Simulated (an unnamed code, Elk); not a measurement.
# Band table of SnO₂

```xyz
6
Lattice="4.7374 0.0000 0.0000 0.0000 4.7374 0.0000 0.0000 0.0000 3.1864" Properties=species:S:1:pos:R:3 pbc="T T T"
Sn    0.0000    0.0000    0.0000
Sn    2.3687    2.3687    1.5932
O     1.4478    1.4478    0.0000
O     0.9208    3.8165    1.5932
O     3.2895    3.2895    0.0000
O     3.8165    0.9208    1.5932
```

Atoms are numbered in the order listed.

The geometry is COD entry 2101853, unchecked; take it as a test cell.

No spin–orbit coupling, which matters for the heavy atoms here.

Method: DFT, PBE, all-electron APW+lo, Dirac cores, scalar-relativistic bands (Elk 11.2.3 with local patches).

Settings: a Γ-centred 4×4×6 k mesh, Fermi–Dirac smearing of 0.0272 eV, R·Kmax = 7.5 on the mean sphere radius, lmax = 10, no spin polarisation; the unnamed code's LAPW agrees with Elk's plain run of this crystal within 0.15 eV in the gap (where the two part, Elk's levels and gaps are left out).

Path points, in fractions of the reciprocal vectors: Γ (0.000, 0.000, 0.000), X (0.000, 0.500, 0.000), M (0.500, 0.500, 0.000), Z (0.000, 0.000, 0.500), R (0.000, 0.500, 0.500), A (0.500, 0.500, 0.500). Levels in eV from the valence-band top; bands 12 to 37, counted from the lowest band of the run. The gap is 1.24 eV, direct at Γ.

```
# k(1/Å) point b12 b13 b14 b15 b16 b17 b18 b19 b20 b21 b22 b23 b24 b25 b26 b27 b28 b29 b30 b31 b32 b33 b34 b35 b36 b37
0.000 Γ -20.01 -19.95 -19.86 -19.84 -19.84 -18.97 -17.13 -17.13 -15.29 -8.18 -4.11 -4.11 -3.96 -3.12 -2.02 -1.92 -1.25 -1.25 -0.79 -0.79 0.00 1.24 6.20 6.35 6.35 10.48
0.060 - -20.01 -19.95 -19.87 -19.84 -19.84 -18.96 -17.15 -17.12 -15.30 -8.17 -4.15 -4.10 -3.95 -3.11 -2.03 -1.91 -1.25 -1.25 -0.84 -0.79 -0.01 1.30 6.17 6.36 6.39 10.51
0.121 - -20.02 -19.95 -19.87 -19.84 -19.84 -18.94 -17.19 -17.08 -15.31 -8.12 -4.26 -4.06 -3.93 -3.07 -2.07 -1.86 -1.25 -1.24 -0.99 -0.78 -0.04 1.48 6.10 6.38 6.47 10.57
0.181 - -20.03 -19.95 -19.87 -19.84 -19.84 -18.91 -17.26 -17.02 -15.34 -8.06 -4.44 -4.01 -3.89 -3.01 -2.14 -1.80 -1.25 -1.24 -1.18 -0.78 -0.09 1.73 6.01 6.43 6.56 10.67
0.241 - -20.05 -19.95 -19.87 -19.84 -19.84 -18.87 -17.35 -16.93 -15.37 -7.96 -4.67 -3.93 -3.83 -2.93 -2.23 -1.74 -1.40 -1.25 -1.23 -0.77 -0.16 2.04 5.91 6.50 6.66 10.78
0.301 - -20.06 -19.94 -19.87 -19.84 -19.84 -18.81 -17.45 -16.83 -15.43 -7.84 -4.92 -3.84 -3.76 -2.83 -2.33 -1.72 -1.61 -1.24 -1.21 -0.76 -0.25 2.37 5.78 6.58 6.77 10.88
0.362 - -20.07 -19.94 -19.88 -19.84 -19.84 -18.74 -17.57 -16.71 -15.49 -7.69 -5.19 -3.73 -3.68 -2.71 -2.44 -1.90 -1.64 -1.24 -1.21 -0.74 -0.33 2.72 5.64 6.68 6.87 10.97
0.422 - -20.07 -19.93 -19.88 -19.84 -19.84 -18.66 -17.70 -16.59 -15.58 -7.52 -5.48 -3.61 -3.59 -2.58 -2.57 -2.13 -1.65 -1.23 -1.20 -0.73 -0.42 3.07 5.46 6.79 6.97 11.02
0.482 - -20.07 -19.92 -19.89 -19.84 -19.84 -18.57 -17.83 -16.45 -15.67 -7.32 -5.76 -3.48 -3.47 -2.70 -2.44 -2.35 -1.69 -1.22 -1.20 -0.71 -0.49 3.43 5.25 6.91 7.06 11.03
0.543 - -20.07 -19.92 -19.89 -19.85 -19.85 -18.46 -17.97 -16.31 -15.78 -7.10 -6.05 -3.36 -3.32 -2.84 -2.57 -2.29 -1.76 -1.22 -1.20 -0.69 -0.55 3.78 5.01 7.01 7.12 11.03
0.603 - -20.07 -19.91 -19.90 -19.85 -19.85 -18.35 -18.10 -16.17 -15.91 -6.86 -6.33 -3.24 -3.15 -2.97 -2.77 -2.14 -1.87 -1.21 -1.20 -0.67 -0.60 4.12 4.73 7.09 7.15 11.03
0.663 X -20.07 -19.91 -19.91 -19.85 -19.85 -18.23 -18.23 -16.04 -16.04 -6.60 -6.60 -3.11 -3.11 -2.97 -2.97 -2.00 -1.99 -1.21 -1.21 -0.64 -0.64 4.44 4.44 7.13 7.13 11.05
0.723 - -20.07 -19.91 -19.91 -19.85 -19.85 -18.22 -18.22 -16.05 -16.05 -6.58 -6.58 -3.11 -3.11 -2.98 -2.98 -2.00 -2.00 -1.21 -1.21 -0.64 -0.64 4.45 4.45 7.14 7.14 11.04
0.784 - -20.07 -19.91 -19.91 -19.85 -19.85 -18.19 -18.19 -16.09 -16.09 -6.54 -6.54 -3.10 -3.10 -3.02 -3.02 -2.00 -2.00 -1.22 -1.22 -0.66 -0.66 4.47 4.47 7.17 7.17 11.03
0.844 - -20.07 -19.90 -19.90 -19.84 -19.84 -18.13 -18.13 -16.15 -16.15 -6.46 -6.46 -3.09 -3.09 -3.09 -3.09 -2.00 -2.00 -1.23 -1.23 -0.69 -0.69 4.51 4.51 7.21 7.21 11.02
0.904 - -20.07 -19.90 -19.90 -19.84 -19.84 -18.06 -18.06 -16.24 -16.24 -6.35 -6.35 -3.18 -3.18 -3.08 -3.08 -2.00 -2.00 -1.24 -1.24 -0.72 -0.72 4.56 4.56 7.27 7.27 11.00
0.965 - -20.07 -19.90 -19.90 -19.84 -19.84 -17.98 -17.98 -16.34 -16.34 -6.22 -6.22 -3.29 -3.29 -3.07 -3.07 -2.00 -2.00 -1.26 -1.26 -0.76 -0.76 4.62 4.62 7.33 7.33 10.99
1.025 - -20.08 -19.90 -19.90 -19.84 -19.84 -17.88 -17.88 -16.46 -16.46 -6.08 -6.08 -3.41 -3.41 -3.06 -3.06 -2.01 -2.01 -1.28 -1.28 -0.80 -0.80 4.68 4.68 7.39 7.39 11.00
1.085 - -20.08 -19.90 -19.90 -19.84 -19.84 -17.76 -17.76 -16.59 -16.59 -5.92 -5.92 -3.55 -3.55 -3.05 -3.05 -2.01 -2.01 -1.29 -1.29 -0.83 -0.83 4.74 4.74 7.44 7.44 11.01
1.145 - -20.08 -19.90 -19.90 -19.84 -19.84 -17.63 -17.63 -16.74 -16.74 -5.78 -5.78 -3.68 -3.68 -3.04 -3.04 -2.01 -2.01 -1.31 -1.31 -0.86 -0.86 4.79 4.79 7.49 7.49 11.03
1.206 - -20.08 -19.90 -19.90 -19.84 -19.84 -17.50 -17.50 -16.88 -16.88 -5.64 -5.64 -3.81 -3.81 -3.03 -3.03 -2.01 -2.01 -1.32 -1.32 -0.89 -0.89 4.83 4.83 7.53 7.53 11.06
1.266 - -20.08 -19.90 -19.90 -19.84 -19.84 -17.36 -17.36 -17.03 -17.03 -5.55 -5.55 -3.89 -3.89 -3.02 -3.02 -2.01 -2.01 -1.33 -1.33 -0.90 -0.90 4.86 4.86 7.55 7.55 11.08
1.326 M -20.08 -19.90 -19.90 -19.83 -19.83 -17.26 -17.26 -17.13 -17.13 -5.52 -5.52 -3.92 -3.92 -3.02 -3.02 -2.01 -2.01 -1.33 -1.33 -0.90 -0.90 4.87 4.87 7.56 7.56 11.09
1.389 - -20.08 -19.90 -19.90 -19.84 -19.83 -17.42 -17.25 -17.13 -16.96 -5.60 -5.51 -3.93 -3.85 -3.03 -3.01 -2.02 -1.99 -1.33 -1.32 -0.90 -0.90 4.83 4.88 7.55 7.55 11.06
1.451 - -20.08 -19.90 -19.90 -19.84 -19.83 -17.63 -17.25 -17.13 -16.74 -5.80 -5.49 -3.94 -3.68 -3.07 -2.99 -2.06 -1.96 -1.33 -1.31 -0.90 -0.87 4.74 4.92 7.52 7.53 10.99
1.514 - -20.08 -19.91 -19.90 -19.84 -19.83 -17.83 -17.24 -17.13 -16.52 -6.06 -5.45 -3.95 -3.45 -3.13 -2.94 -2.12 -1.90 -1.32 -1.29 -0.89 -0.83 4.58 4.98 7.47 7.49 10.90
1.576 - -20.08 -19.91 -19.89 -19.84 -19.83 -18.02 -17.24 -17.13 -16.31 -6.35 -5.39 -3.97 -3.21 -3.20 -2.88 -2.20 -1.84 -1.32 -1.27 -0.88 -0.77 4.37 5.06 7.40 7.44 10.82
1.639 - -20.07 -19.91 -19.89 -19.84 -19.84 -18.20 -17.23 -17.13 -16.12 -6.65 -5.32 -3.99 -3.30 -2.94 -2.81 -2.29 -1.77 -1.31 -1.25 -0.87 -0.70 4.12 5.16 7.31 7.36 10.76
1.701 - -20.07 -19.92 -19.89 -19.85 -19.84 -18.35 -17.21 -17.13 -15.94 -6.93 -5.22 -4.02 -3.39 -2.72 -2.69 -2.40 -1.70 -1.30 -1.23 -0.86 -0.62 3.82 5.27 7.20 7.26 10.72
1.764 - -20.07 -19.92 -19.88 -19.85 -19.84 -18.49 -17.20 -17.13 -15.78 -7.19 -5.11 -4.04 -3.49 -2.63 -2.51 -2.43 -1.65 -1.29 -1.21 -0.85 -0.53 3.50 5.39 7.08 7.15 10.72
1.826 - -20.07 -19.93 -19.88 -19.85 -19.84 -18.61 -17.19 -17.13 -15.64 -7.43 -4.98 -4.06 -3.59 -2.62 -2.53 -2.18 -1.63 -1.29 -1.20 -0.84 -0.44 3.15 5.51 6.95 7.01 10.73
1.889 - -20.07 -19.94 -19.88 -19.85 -19.84 -18.71 -17.18 -17.13 -15.53 -7.63 -4.83 -4.07 -3.68 -2.73 -2.43 -1.93 -1.63 -1.28 -1.20 -0.82 -0.34 2.80 5.64 6.84 6.88 10.76
1.952 - -20.06 -19.94 -19.87 -19.84 -19.84 -18.79 -17.16 -17.13 -15.45 -7.80 -4.68 -4.09 -3.76 -2.84 -2.32 -1.72 -1.62 -1.27 -1.20 -0.81 -0.25 2.44 5.76 6.72 6.74 10.76
2.014 - -20.05 -19.94 -19.87 -19.84 -19.84 -18.86 -17.15 -17.13 -15.38 -7.94 -4.51 -4.10 -3.83 -2.93 -2.23 -1.73 -1.42 -1.27 -1.21 -0.81 -0.17 2.09 5.87 6.61 6.62 10.72
2.077 - -20.04 -19.95 -19.87 -19.84 -19.84 -18.91 -17.14 -17.13 -15.34 -8.05 -4.36 -4.10 -3.88 -3.01 -2.14 -1.79 -1.26 -1.23 -1.19 -0.80 -0.10 1.77 5.98 6.50 6.53 10.65
2.139 - -20.02 -19.95 -19.87 -19.84 -19.84 -18.94 -17.14 -17.13 -15.31 -8.12 -4.23 -4.11 -3.93 -3.07 -2.08 -1.85 -1.26 -1.24 -0.99 -0.80 -0.05 1.50 6.08 6.42 6.45 10.57
2.202 - -20.01 -19.95 -19.87 -19.84 -19.84 -18.96 -17.13 -17.13 -15.30 -8.16 -4.14 -4.11 -3.95 -3.11 -2.03 -1.90 -1.26 -1.25 -0.85 -0.79 -0.01 1.31 6.16 6.37 6.38 10.51
2.264 Γ -20.01 -19.95 -19.86 -19.84 -19.84 -18.97 -17.13 -17.13 -15.29 -8.18 -4.11 -4.11 -3.96 -3.12 -2.02 -1.92 -1.25 -1.25 -0.79 -0.79 0.00 1.24 6.20 6.35 6.35 10.48
2.326 - -20.01 -19.95 -19.86 -19.84 -19.84 -18.96 -17.12 -17.12 -15.30 -8.18 -4.10 -4.10 -3.97 -3.11 -2.12 -1.91 -1.30 -1.30 -0.78 -0.78 -0.01 1.32 6.23 6.39 6.39 10.26
2.387 - -20.01 -19.95 -19.87 -19.84 -19.84 -18.95 -17.07 -17.07 -15.32 -8.18 -4.07 -4.07 -4.00 -3.09 -2.34 -1.93 -1.42 -1.42 -0.77 -0.77 -0.03 1.53 6.29 6.52 6.52 10.00
2.449 - -20.02 -19.95 -19.87 -19.85 -19.85 -18.92 -16.99 -16.99 -15.36 -8.18 -4.04 -4.02 -4.02 -3.06 -2.65 -1.97 -1.60 -1.60 -0.76 -0.76 -0.07 1.84 6.39 6.73 6.73 9.75
2.511 - -20.02 -19.95 -19.87 -19.86 -19.86 -18.89 -16.89 -16.89 -15.41 -8.19 -4.09 -3.96 -3.96 -3.02 -3.01 -2.04 -1.82 -1.82 -0.76 -0.76 -0.13 2.20 6.51 7.00 7.00 9.51
2.572 - -20.03 -19.94 -19.87 -19.87 -19.87 -18.83 -16.77 -16.77 -15.48 -8.19 -4.14 -3.89 -3.89 -3.41 -2.96 -2.14 -2.07 -2.07 -0.77 -0.77 -0.20 2.59 6.65 7.32 7.32 9.30
2.634 - -20.03 -19.94 -19.88 -19.88 -19.87 -18.77 -16.63 -16.63 -15.57 -8.18 -4.19 -3.81 -3.80 -3.80 -2.89 -2.33 -2.33 -2.25 -0.79 -0.79 -0.29 3.00 6.78 7.68 7.68 9.13
2.696 - -20.02 -19.93 -19.89 -19.89 -19.87 -18.69 -16.49 -16.49 -15.67 -8.17 -4.23 -4.22 -3.71 -3.71 -2.81 -2.59 -2.59 -2.38 -0.82 -0.82 -0.39 3.40 6.89 8.06 8.06 8.99
2.757 - -20.00 -19.93 -19.90 -19.90 -19.87 -18.59 -16.35 -16.35 -15.79 -8.15 -4.62 -4.26 -3.62 -3.62 -2.83 -2.83 -2.72 -2.52 -0.86 -0.86 -0.50 3.80 6.96 8.44 8.44 8.90
2.819 - -19.97 -19.93 -19.91 -19.91 -19.87 -18.47 -16.21 -16.21 -15.92 -8.11 -5.01 -4.27 -3.58 -3.58 -3.01 -3.01 -2.67 -2.61 -0.91 -0.91 -0.63 4.18 7.00 8.83 8.83 8.85
2.880 - -19.94 -19.92 -19.92 -19.92 -19.87 -18.34 -16.07 -16.07 -16.07 -8.06 -5.39 -4.26 -3.63 -3.63 -3.07 -3.07 -2.84 -2.50 -0.96 -0.96 -0.76 4.54 6.99 8.85 9.21 9.21
2.942 - -19.93 -19.93 -19.91 -19.91 -19.87 -18.18 -16.24 -15.95 -15.95 -7.98 -5.75 -4.23 -3.77 -3.77 -3.02 -3.02 -3.00 -2.38 -1.03 -1.03 -0.90 4.88 6.94 8.91 9.56 9.56
3.004 - -19.93 -19.91 -19.91 -19.88 -19.88 -18.01 -16.42 -15.84 -15.84 -7.89 -6.10 -4.18 -3.93 -3.93 -3.17 -2.92 -2.92 -2.25 -1.09 -1.09 -1.04 5.19 6.85 9.01 9.89 9.89
3.065 - -19.94 -19.90 -19.89 -19.88 -19.86 -17.83 -16.61 -15.76 -15.76 -7.76 -6.42 -4.10 -4.06 -4.06 -3.33 -2.83 -2.83 -2.11 -1.20 -1.15 -1.15 5.47 6.72 9.16 10.19 10.19
3.127 - -19.94 -19.90 -19.88 -19.87 -19.85 -17.63 -16.81 -15.69 -15.69 -7.61 -6.71 -4.17 -4.17 -4.01 -3.49 -2.74 -2.74 -1.96 -1.35 -1.21 -1.21 5.73 6.57 9.34 10.30 10.44
3.188 - -19.95 -19.89 -19.88 -19.86 -19.85 -17.43 -17.02 -15.65 -15.65 -7.43 -6.98 -4.23 -4.23 -3.90 -3.64 -2.69 -2.69 -1.81 -1.51 -1.24 -1.24 5.97 6.39 9.55 10.04 10.64
3.250 Z -19.95 -19.89 -19.89 -19.85 -19.85 -17.23 -17.23 -15.64 -15.64 -7.22 -7.22 -4.25 -4.25 -3.78 -3.78 -2.67 -2.67 -1.66 -1.66 -1.26 -1.26 6.19 6.19 9.79 9.79 10.74
3.310 - -19.95 -19.89 -19.89 -19.85 -19.85 -17.23 -17.23 -15.63 -15.63 -7.21 -7.21 -4.27 -4.27 -3.83 -3.83 -2.60 -2.60 -1.65 -1.65 -1.26 -1.26 6.19 6.19 9.73 9.73 10.75
3.371 - -19.95 -19.89 -19.89 -19.85 -19.85 -17.25 -17.25 -15.62 -15.62 -7.20 -7.20 -4.34 -4.34 -3.94 -3.94 -2.44 -2.44 -1.63 -1.63 -1.25 -1.25 6.21 6.21 9.60 9.60 10.77
3.431 - -19.95 -19.89 -19.89 -19.85 -19.85 -17.28 -17.28 -15.60 -15.60 -7.18 -7.18 -4.47 -4.47 -4.03 -4.03 -2.25 -2.25 -1.59 -1.59 -1.24 -1.24 6.22 6.22 9.41 9.41 10.80
3.491 - -19.95 -19.89 -19.89 -19.84 -19.84 -17.32 -17.32 -15.57 -15.57 -7.15 -7.15 -4.64 -4.64 -4.09 -4.09 -2.05 -2.05 -1.54 -1.54 -1.22 -1.22 6.25 6.25 9.19 9.19 10.83
3.552 - -19.95 -19.89 -19.89 -19.84 -19.84 -17.36 -17.36 -15.54 -15.54 -7.12 -7.12 -4.84 -4.84 -4.13 -4.13 -1.90 -1.90 -1.47 -1.47 -1.17 -1.17 6.28 6.28 8.97 8.97 10.87
3.612 - -19.95 -19.88 -19.88 -19.84 -19.84 -17.41 -17.41 -15.51 -15.51 -7.08 -7.08 -5.04 -5.04 -4.16 -4.16 -1.80 -1.80 -1.38 -1.38 -1.09 -1.09 6.32 6.32 8.75 8.75 10.92
3.672 - -19.95 -19.88 -19.88 -19.84 -19.84 -17.45 -17.45 -15.48 -15.48 -7.03 -7.03 -5.22 -5.22 -4.18 -4.18 -1.76 -1.75 -1.29 -1.29 -0.99 -0.99 6.36 6.36 8.54 8.54 10.97
3.732 - -19.95 -19.88 -19.88 -19.83 -19.83 -17.48 -17.48 -15.45 -15.45 -6.99 -6.99 -5.38 -5.38 -4.20 -4.20 -1.74 -1.74 -1.21 -1.21 -0.89 -0.89 6.40 6.40 8.35 8.35 11.01
3.793 - -19.95 -19.88 -19.88 -19.83 -19.83 -17.51 -17.51 -15.43 -15.43 -6.95 -6.95 -5.50 -5.50 -4.21 -4.21 -1.74 -1.74 -1.15 -1.15 -0.80 -0.80 6.43 6.43 8.21 8.21 11.05
3.853 - -19.95 -19.88 -19.88 -19.83 -19.83 -17.53 -17.53 -15.42 -15.42 -6.92 -6.92 -5.58 -5.58 -4.22 -4.22 -1.74 -1.74 -1.12 -1.12 -0.74 -0.74 6.46 6.46 8.12 8.12 11.07
3.913 R -19.95 -19.88 -19.88 -19.83 -19.83 -17.54 -17.54 -15.42 -15.42 -6.91 -6.91 -5.61 -5.61 -4.22 -4.22 -1.75 -1.75 -1.10 -1.10 -0.72 -0.72 6.47 6.47 8.08 8.08 11.08
3.974 - -19.95 -19.88 -19.88 -19.83 -19.83 -17.53 -17.53 -15.42 -15.42 -6.95 -6.95 -5.55 -5.55 -4.23 -4.23 -1.73 -1.73 -1.10 -1.10 -0.73 -0.73 6.41 6.41 8.13 8.13 11.08
4.034 - -19.95 -19.88 -19.88 -19.83 -19.83 -17.50 -17.50 -15.44 -15.44 -7.07 -7.07 -5.41 -5.41 -4.24 -4.24 -1.69 -1.69 -1.09 -1.09 -0.77 -0.77 6.25 6.25 8.26 8.26 11.07
4.094 - -19.95 -19.88 -19.88 -19.83 -19.83 -17.46 -17.46 -15.46 -15.46 -7.22 -7.22 -5.24 -5.24 -4.24 -4.24 -1.63 -1.63 -1.07 -1.07 -0.83 -0.83 6.03 6.03 8.42 8.42 11.05
4.154 - -19.96 -19.88 -19.88 -19.84 -19.84 -17.40 -17.40 -15.49 -15.49 -7.38 -7.38 -5.08 -5.08 -4.20 -4.20 -1.56 -1.56 -1.04 -1.04 -0.91 -0.91 5.80 5.80 8.58 8.58 11.02
4.215 - -19.96 -19.88 -19.88 -19.84 -19.84 -17.34 -17.34 -15.53 -15.53 -7.53 -7.53 -4.98 -4.98 -4.08 -4.08 -1.52 -1.52 -1.01 -1.01 -0.99 -0.99 5.57 5.57 8.72 8.72 11.00
4.275 - -19.95 -19.88 -19.88 -19.84 -19.84 -17.27 -17.27 -15.57 -15.57 -7.67 -7.67 -4.95 -4.95 -3.89 -3.89 -1.53 -1.53 -1.04 -1.04 -0.97 -0.97 5.36 5.36 8.82 8.82 10.98
4.335 - -19.95 -19.88 -19.88 -19.84 -19.84 -17.20 -17.20 -15.61 -15.61 -7.79 -7.79 -4.96 -4.96 -3.64 -3.64 -1.62 -1.62 -1.05 -1.05 -0.93 -0.93 5.18 5.18 8.89 8.89 10.98
4.396 - -19.95 -19.88 -19.88 -19.84 -19.84 -17.14 -17.14 -15.65 -15.65 -7.88 -7.88 -4.98 -4.98 -3.36 -3.36 -1.79 -1.79 -1.02 -1.02 -0.89 -0.89 5.03 5.03 8.94 8.94 10.99
4.456 - -19.95 -19.88 -19.88 -19.84 -19.84 -17.09 -17.09 -15.69 -15.69 -7.95 -7.95 -5.00 -5.00 -3.07 -3.07 -1.99 -1.99 -0.99 -0.99 -0.86 -0.86 4.93 4.93 8.96 8.96 11.02
4.516 - -19.95 -19.88 -19.88 -19.84 -19.84 -17.05 -17.05 -15.71 -15.71 -7.99 -7.99 -5.02 -5.02 -2.79 -2.79 -2.22 -2.22 -0.97 -0.97 -0.85 -0.85 4.86 4.86 8.97 8.97 11.05
4.576 A -19.95 -19.88 -19.88 -19.84 -19.84 -17.04 -17.04 -15.72 -15.72 -8.00 -8.00 -5.03 -5.03 -2.59 -2.59 -2.41 -2.41 -0.96 -0.96 -0.84 -0.84 4.84 4.84 8.97 8.97 11.08
4.639 - -19.95 -19.88 -19.88 -19.84 -19.84 -17.07 -17.05 -15.72 -15.70 -8.00 -7.98 -5.02 -5.02 -2.92 -2.60 -2.42 -2.11 -0.97 -0.97 -0.85 -0.84 4.86 4.87 8.94 8.99 11.03
4.701 - -19.95 -19.88 -19.88 -19.84 -19.84 -17.13 -17.05 -15.72 -15.66 -7.98 -7.91 -5.00 -5.00 -3.33 -2.60 -2.44 -1.77 -1.00 -0.99 -0.88 -0.86 4.92 4.95 8.86 9.06 10.94
4.764 - -19.95 -19.88 -19.88 -19.84 -19.84 -17.21 -17.06 -15.71 -15.60 -7.94 -7.80 -4.97 -4.97 -3.75 -2.61 -2.48 -1.48 -1.05 -1.02 -0.92 -0.88 5.01 5.09 8.74 9.17 10.84
4.826 - -19.95 -19.88 -19.88 -19.84 -19.84 -17.31 -17.07 -15.71 -15.54 -7.89 -7.65 -4.93 -4.92 -4.15 -2.61 -2.54 -1.25 -1.10 -1.06 -0.98 -0.91 5.13 5.28 8.59 9.31 10.73
4.889 - -19.95 -19.88 -19.88 -19.84 -19.84 -17.40 -17.09 -15.70 -15.48 -7.84 -7.47 -4.88 -4.87 -4.53 -2.62 -2.62 -1.16 -1.11 -1.09 -1.05 -0.94 5.27 5.52 8.41 9.49 10.63
4.952 - -19.95 -19.88 -19.88 -19.84 -19.84 -17.48 -17.11 -15.69 -15.44 -7.77 -7.27 -4.87 -4.82 -4.80 -2.71 -2.63 -1.21 -1.16 -1.13 -1.01 -0.98 5.42 5.79 8.24 9.69 10.52
5.014 - -19.95 -19.89 -19.88 -19.84 -19.84 -17.52 -17.13 -15.68 -15.42 -7.69 -7.06 -5.14 -4.76 -4.73 -2.82 -2.64 -1.25 -1.23 -1.21 -1.03 -1.00 5.57 6.07 8.11 9.91 10.41
5.077 - -19.95 -19.89 -19.88 -19.84 -19.84 -17.54 -17.15 -15.67 -15.42 -7.61 -6.90 -5.31 -4.69 -4.65 -2.95 -2.65 -1.30 -1.30 -1.28 -1.08 -1.07 5.71 6.31 8.05 10.13 10.30
5.139 - -19.95 -19.89 -19.88 -19.84 -19.84 -17.52 -17.16 -15.67 -15.43 -7.53 -6.83 -5.32 -4.62 -4.57 -3.09 -2.65 -1.38 -1.37 -1.29 -1.21 -1.12 5.84 6.44 8.12 10.19 10.36
5.202 - -19.95 -19.89 -19.88 -19.84 -19.84 -17.48 -17.18 -15.66 -15.46 -7.45 -6.86 -5.17 -4.55 -4.49 -3.24 -2.66 -1.46 -1.44 -1.42 -1.30 -1.16 5.95 6.46 8.35 10.08 10.56
5.264 - -19.95 -19.89 -19.89 -19.85 -19.84 -17.42 -17.20 -15.65 -15.50 -7.37 -6.95 -4.90 -4.48 -4.41 -3.38 -2.66 -1.67 -1.53 -1.51 -1.29 -1.19 6.04 6.40 8.67 9.98 10.75
5.327 - -19.95 -19.89 -19.89 -19.85 -19.84 -17.35 -17.21 -15.65 -15.55 -7.31 -7.06 -4.57 -4.41 -4.35 -3.52 -2.67 -1.96 -1.59 -1.57 -1.28 -1.22 6.11 6.33 9.03 9.90 10.81
5.389 - -19.95 -19.89 -19.89 -19.85 -19.85 -17.29 -17.22 -15.64 -15.59 -7.26 -7.14 -4.34 -4.30 -4.22 -3.65 -2.67 -2.26 -1.63 -1.62 -1.27 -1.24 6.15 6.25 9.38 9.84 10.77
5.452 - -19.95 -19.89 -19.89 -19.85 -19.85 -17.24 -17.22 -15.64 -15.63 -7.23 -7.20 -4.28 -4.26 -3.92 -3.74 -2.67 -2.54 -1.65 -1.65 -1.26 -1.25 6.18 6.21 9.67 9.80 10.75
5.514 Z -19.95 -19.89 -19.89 -19.85 -19.85 -17.23 -17.23 -15.64 -15.64 -7.22 -7.22 -4.25 -4.25 -3.78 -3.78 -2.67 -2.67 -1.66 -1.66 -1.26 -1.26 6.19 6.19 9.79 9.79 10.74
5.577 - -19.95 -19.89 -19.89 -19.86 -19.85 -17.40 -17.05 -15.65 -15.65 -7.39 -7.02 -4.25 -4.24 -3.90 -3.69 -2.66 -2.66 -1.79 -1.53 -1.25 -1.25 6.01 6.36 9.57 9.97 10.67
5.639 - -19.95 -19.90 -19.88 -19.87 -19.85 -17.58 -16.89 -15.67 -15.67 -7.55 -6.80 -4.26 -4.20 -3.99 -3.64 -2.65 -2.62 -1.90 -1.39 -1.22 -1.22 5.82 6.51 9.36 10.08 10.52
5.702 - -19.94 -19.90 -19.88 -19.88 -19.85 -17.74 -16.75 -15.71 -15.69 -7.67 -6.56 -4.34 -4.14 -3.99 -3.66 -2.63 -2.54 -2.00 -1.25 -1.19 -1.16 5.62 6.65 9.16 10.03 10.33
5.764 - -19.94 -19.90 -19.89 -19.88 -19.87 -17.90 -16.65 -15.76 -15.72 -7.76 -6.32 -4.47 -4.04 -3.91 -3.74 -2.62 -2.45 -2.08 -1.15 -1.11 -1.10 5.41 6.77 9.00 9.85 10.11
5.827 - -19.93 -19.91 -19.90 -19.88 -19.87 -18.04 -16.59 -15.82 -15.73 -7.81 -6.08 -4.61 -3.93 -3.85 -3.80 -2.61 -2.33 -2.13 -1.10 -1.03 -0.98 5.20 6.85 8.88 9.62 9.87
5.889 - -19.93 -19.92 -19.91 -19.90 -19.87 -18.16 -16.59 -15.89 -15.72 -7.84 -5.83 -4.72 -4.02 -3.76 -3.67 -2.60 -2.21 -2.16 -1.06 -0.96 -0.84 4.98 6.90 8.82 9.37 9.61
5.952 - -19.94 -19.92 -19.91 -19.90 -19.87 -18.26 -16.65 -15.96 -15.68 -7.84 -5.60 -4.82 -4.18 -3.58 -3.53 -2.60 -2.16 -2.09 -1.01 -0.91 -0.73 4.77 6.90 8.81 9.12 9.33
6.015 - -19.97 -19.92 -19.91 -19.90 -19.87 -18.34 -16.75 -16.03 -15.64 -7.81 -5.38 -4.88 -4.35 -3.38 -3.38 -2.59 -2.13 -1.97 -0.97 -0.89 -0.63 4.56 6.85 8.85 8.88 9.05
6.077 - -19.99 -19.92 -19.90 -19.90 -19.87 -18.40 -16.89 -16.10 -15.60 -7.76 -5.21 -4.90 -4.48 -3.25 -3.17 -2.57 -2.08 -1.86 -0.93 -0.89 -0.55 4.37 6.75 8.65 8.74 8.98
6.140 - -20.00 -19.92 -19.89 -19.89 -19.87 -18.43 -17.03 -16.16 -15.57 -7.69 -5.14 -4.88 -4.52 -3.12 -2.95 -2.54 -2.01 -1.75 -0.93 -0.90 -0.50 4.21 6.59 8.43 8.47 9.13
6.202 - -20.00 -19.92 -19.89 -19.88 -19.87 -18.45 -17.19 -16.21 -15.57 -7.60 -5.22 -4.82 -4.42 -3.02 -2.74 -2.50 -1.92 -1.65 -1.00 -0.86 -0.48 4.08 6.39 8.20 8.23 9.33
6.265 - -20.00 -19.92 -19.88 -19.87 -19.87 -18.45 -17.35 -16.25 -15.58 -7.50 -5.38 -4.72 -4.24 -2.94 -2.54 -2.45 -1.81 -1.57 -1.12 -0.83 -0.48 4.00 6.15 7.96 8.04 9.57
6.327 - -20.01 -19.92 -19.89 -19.87 -19.86 -18.45 -17.51 -16.27 -15.61 -7.39 -5.56 -4.57 -4.05 -2.88 -2.40 -2.36 -1.68 -1.49 -1.27 -0.80 -0.50 3.95 5.88 7.74 7.85 9.84
6.390 - -20.02 -19.92 -19.89 -19.86 -19.86 -18.43 -17.66 -16.27 -15.66 -7.27 -5.74 -4.38 -3.85 -2.83 -2.35 -2.22 -1.56 -1.50 -1.39 -0.76 -0.53 3.94 5.61 7.55 7.67 10.13
6.452 - -20.03 -19.92 -19.89 -19.86 -19.85 -18.41 -17.80 -16.26 -15.72 -7.15 -5.93 -4.16 -3.66 -2.81 -2.30 -2.17 -1.66 -1.44 -1.35 -0.73 -0.55 3.97 5.35 7.39 7.51 10.41
6.515 - -20.04 -19.92 -19.89 -19.85 -19.85 -18.38 -17.93 -16.23 -15.80 -7.03 -6.11 -3.91 -3.49 -2.82 -2.25 -2.23 -1.79 -1.34 -1.30 -0.71 -0.58 4.04 5.09 7.27 7.36 10.67
6.577 - -20.05 -19.91 -19.90 -19.85 -19.85 -18.34 -18.05 -16.18 -15.88 -6.89 -6.28 -3.63 -3.32 -2.86 -2.46 -2.16 -1.86 -1.27 -1.25 -0.68 -0.60 4.14 4.85 7.18 7.25 10.87
6.640 - -20.06 -19.91 -19.90 -19.85 -19.85 -18.29 -18.15 -16.11 -15.96 -6.75 -6.44 -3.34 -3.18 -2.93 -2.73 -2.08 -1.92 -1.22 -1.22 -0.66 -0.62 4.27 4.63 7.14 7.17 11.00
6.702 X -20.07 -19.91 -19.91 -19.85 -19.85 -18.23 -18.23 -16.04 -16.04 -6.60 -6.60 -3.11 -3.11 -2.97 -2.97 -2.00 -1.99 -1.21 -1.21 -0.64 -0.64 4.44 4.44 7.13 7.13 11.05
```

Wall-clock with 6 atoms in the input: unnamed code, 96 s on 2 threads of Arm Neoverse V2. Time covers all that its run computed. The hosts were shared with other jobs. The unnamed code was a development build.
